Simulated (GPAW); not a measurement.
HgSe:

```
Hg Se
1.0
     0.00000    3.03900    3.03900
     3.03900    0.00000    3.03900
     3.03900    3.03900    0.00000
Hg Se
1 1
Direct
  0.00000 0.00000 0.00000
  0.75000 0.75000 0.75000
```

```yaml
Program: GPAW 26.7.0
Task: relaxation of cell and atoms
Functional: RPBE
Dispersion: D4
Potentials_or_basis: the program's PAW data sets (release 1.2.1) made for this functional
Cutoff: 600 eV
Basis: pw
k_mesh: 8 × 8 × 8
Occupations: fermi-dirac, width 0.05 eV
Spin: no spin polarisation
```

At the start: pressure 2.9 GPa; volume 28.07 Å³/atom.

Where does the relaxation end?

Over 4 steps the energy falls by 13.2 meV/atom and the volume is 29.61 Å³/atom (+5.5 %); space group F-43m (No. 216, to 0.05 Å).

The path:
```csv
step,energy change (eV),largest force (eV/Å),pressure (GPa),volume (Å³)
1,0.0000,0.0000,2.86,56.13
2,-0.0097,0.0000,2.23,56.74
3,-0.0264,0.0000,0.16,59.04
4,-0.0265,0.0000,0.01,59.22
```

Final structure:
```
CELL_PARAMETERS angstrom
0.00000 3.09371 3.09371
3.09371 0.00000 3.09371
3.09371 3.09371 0.00000
ATOMIC_POSITIONS crystal
Hg 0.00000 0.00000 0.00000
Se 0.75000 0.75000 0.75000
```

Caveat: the real-space grid changes only in steps as the cell moves; pairwise dispersion overbinds metals, which lowers pressure and volume.

The RPBE+D4 cell relaxation behind this (2 atoms in its input) took 2.2 min of wall time on one thread of Arm Neoverse V1. The host was shared with other jobs.
